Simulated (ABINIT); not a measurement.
The system is Ti2Sn.

```
Sn Ti
1.0
     4.65300    0.00000    0.00000
    -2.32650    4.02962    0.00000
     0.00000    0.00000    5.70000
Sn Ti
2 4
Direct
  0.66667 0.33333 0.75000
  0.33333 0.66667 0.25000
  0.00000 0.00000 0.50000
  0.00000 0.00000 0.00000
  0.66667 0.33333 0.25000
  0.33333 0.66667 0.75000
```

```yaml
Program: ABINIT 10.8.3 (patched build)
Task: relaxation of cell and atoms
Functional: PBEsol
Potentials_or_basis: JTH PAW PBE v2.0
Cutoff: 599 eV
k_mesh: 5 × 5 × 4
Occupations: fermi-dirac, width 0.05 eV
Spin: no spin polarisation
```

At the start: pressure -0.2 GPa; volume 17.81 Å³/atom.

Problem. Where does the relaxation end?

Solution. Over 4 steps the energy falls by 7.7 meV/atom and the volume is 17.75 Å³/atom (-0.4 %); space group P6_3/mmc (No. 194, to 0.05 Å).

The path:
| step | energy change (eV) | largest force (eV/Å) | pressure (GPa) | volume (Å³) |
| --- | --- | --- | --- | --- |
| 1 | 0.0000 | 0.0000 | -0.17 | 106.87 |
| 2 | -0.0182 | 0.0000 | -0.20 | 106.82 |
| 3 | -0.0465 | 0.0000 | -0.04 | 106.49 |
| 4 | -0.0465 | 0.0000 | -0.03 | 106.48 |

Final structure:
```yaml
crystal:
  lattice:
    - [4.69516, 0.00000, 0.00000]
    - [-2.34758, 4.06613, 0.00000]
    - [0.00000, 0.00000, 5.57765]
  atoms:
    - { symbol: Sn, position: [0.66667, 0.33333, 0.75000] }
    - { symbol: Sn, position: [0.33333, 0.66667, 0.25000] }
    - { symbol: Ti, position: [0.00000, 0.00000, 0.50000] }
    - { symbol: Ti, position: [0.00000, 0.00000, 0.00000] }
    - { symbol: Ti, position: [0.66667, 0.33333, 0.25000] }
    - { symbol: Ti, position: [0.33333, 0.66667, 0.75000] }
```

Caveat: the PAW data sets were made with another functional, which shifts forces and pressure a little.

Time and hardware: the PBEsol cell relaxation behind this (6 atoms in its input) took 4.9 min on 4 MPI ranks of AMD EPYC 7R43 (Zen 3). Launch command: `mpirun --bind-to none -np 4 abinit run.abi > log 2>&1`. The host was shared with other jobs, which can slow a run.
